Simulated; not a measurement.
NbB2:

```
Nb B
1.0
     3.08600    0.00000    0.00000
    -1.54300    2.67255    0.00000
     0.00000    0.00000    3.30600
Nb B
1 2
Direct
  0.00000 0.00000 0.00000
  0.66667 0.33333 0.50000
  0.33333 0.66667 0.50000
```

- Program: an electronic-structure code
- Task: relaxation of cell and atoms
- Functional: r2SCAN
- Potentials or basis: built-in PAW
- Cutoff: 500 eV (not typed: the program's choice for these potentials)
- k mesh: 10 × 10 × 8
- Occupations: fermi-dirac, width 0.05 eV
- Spin: no spin polarisation
- Hubbard terms: Nb d U = 7 eV

At the start: volume 9.09 Å³/atom.

Q: Where does the relaxation end?

A: It ends after 7 steps and the volume is 9.35 Å³/atom (+2.9 %); space group P6/mmm (No. 191, to 0.05 Å).

The path:
```
step  energy change (eV)  largest force (eV/Å)  volume (Å³)
   1              0.0000                0.0000        27.27
   2             -0.0249                0.0000        28.18
   3             -0.0258                0.0000        28.06
   4             -0.0259                0.0000        28.03
   5             -0.0259                0.0000        28.04
   6             -0.0259                0.0000        28.04
   7             -0.0263                0.0000        28.04
```

Final structure:
```
Nb B
1.0
     3.08218    0.00000    0.00000
    -1.54109    2.66925    0.00000
     0.00000    0.00000    3.40868
Nb B
1 2
Direct
  0.00000 0.00000 0.00000
  0.66667 0.33333 0.50000
  0.33333 0.66667 0.50000
```

Caveat: the plane-wave basis is chosen anew once the cell has moved, so the energies of steps on either side of that aren't comparable; the PAW data sets come from PBE, with cores solved anew for the run's functional, which leaves a small shift of forces and pressure; the U is typed as a test and isn't derived for this compound.

Time and hardware: the r2SCAN+U cell relaxation behind this (3 atoms in its input) took 27 s of wall time on 2 threads of Arm Neoverse N1, with a peak memory of 0.42 GiB. The command was `dft run input.yaml --threads 2 --pin off --max-ram 5120MiB --backend cpu --events-out ev --progress --plain --runs-dir out`. The host was shared, and the program was a development build.
